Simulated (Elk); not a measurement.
# CsBr under changes of volume

One of the cells (40.468 Å³/atom); the others are scaled copies at fixed shape and fractional positions:

```
Cs Br
1.0
     4.32562    0.00000    0.00000
     0.00000    4.32562    0.00000
     0.00000    0.00000    4.32562
Cs Br
1 1
Cartesian
  0.0000 0.0000 0.0000
  2.1628 2.1628 2.1628
```

The cell comes from a database or a generator and needn't be the stable form of this composition.

```yaml
Program: Elk 11.2.3 (patched build)
Functional: LDA
Potentials_or_basis: APW+lo converged
rgkmax: 10
k_mesh: 6 × 6 × 6
Occupations: fermi-dirac, width 0.05 eV
Spin: no spin polarisation
```

| volume (Å³/atom) | energy over the lowest point (meV/atom) | gap on the mesh (eV) |
| --- | --- | --- |
| 38.040 | 0.00 | 4.26 |
| 38.850 | 6.93 | 4.18 |
| 39.659 | 15.22 | 4.11 |
| 40.468 | 24.67 | 4.03 |
| 41.278 | 35.10 | 3.95 |
| 42.087 | 46.39 | 3.88 |
| 42.896 | ? | ? |

What does the run at 42.896 Å³/atom give?

Energy over the lowest point 58.37 meV/atom; gap on the mesh 3.81 eV.

Worked out: A Birch-Murnaghan fit of order 3 (a polynomial in V^(-2/3)) to the other rows has no minimum within the range. It gives 58.38 meV/atom at 42.896 Å³/atom, against the run's 58.37. A straight line through the other rows of the gap, of slope -3.77 eV per unit of ln V, extrapolates to 3.81 eV, against the run's 3.81.

Energies are extrapolated to zero smearing.

Caveats: spin-orbit coupling is left out, which moves the levels of the heavy elements.

Timing: 7 timed runs behind this (LDA equation of state; inputs of 2 atoms) needed 42 to 50 s of wall time each (median 44 s), on 2 threads of Arm Neoverse V2. Launch command: `OMP_NUM_THREADS=2 elk`. The hosts were shared, so the times are rough.
